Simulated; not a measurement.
The system is FeI2.

```
I Fe
1.0
     4.04000    0.00000    0.00000
    -2.02000    3.49874    0.00000
     0.00000    0.00000    6.75000
I Fe
2 1
Direct
  0.66667 0.33333 0.75000
  0.33333 0.66667 0.25000
  0.00000 0.00000 0.00000
```

- Program: an electronic-structure code
- Task: relaxation of cell and atoms
- Functional: PBE
- Dispersion: D3(BJ)
- Potentials or basis: built-in PAW
- Cutoff: 420 eV (not typed: the program's choice for these potentials)
- k mesh: 8 × 8 × 4
- Occupations: fermi-dirac, width 0.05 eV
- Spin: collinear spin, ferromagnetic start
- Starting moments: [0.0, 0.0, 3.0] μB

At the start: volume 31.80 Å³/atom.

Where does the relaxation end?

It ends after 8 steps and the volume is 30.30 Å³/atom (-4.7 %); space group P-3m1 (No. 164, to 0.05 Å); moment 4.00 μB per cell.

The path:
```
step  energy change (eV)  largest force (eV/Å)  volume (Å³)
   1              0.0000                0.5808        95.41
   2             -0.0797                0.3372        90.76
   3             -0.0808                0.1237        91.24
   4             -0.0818                0.0692        91.06
   5             -0.0820                0.0554        90.77
   6             -0.0821                0.0096        90.95
   7             -0.0821                0.0029        90.89
   8             -0.0812                0.0028        90.89
```

Final structure:
```
I Fe
1.0
     3.96614    0.00000    0.00000
    -1.98307    3.43478    0.00000
     0.00000    0.00000    6.67210
I Fe
2 1
Cartesian
  1.9831 1.1449 5.0430
  0.0000 2.2899 1.6291
  0.0000 0.0000 0.0000
```

Caveat: the plane-wave basis is chosen anew once the cell has moved, so the energies of steps on either side of that aren't comparable.

A run of the PBE+D3(BJ) cell relaxation behind this (3 atoms in its input) took 2.6 min of wall time on one thread of Intel Xeon at 2.3 GHz, with a peak memory of 0.55 GiB. Command: `dft run input.yaml --threads 1 --pin off --max-ram 3584MiB --backend cpu --events-out ev --progress --plain --runs-dir out`. The host was shared with other jobs. The program was a development build.
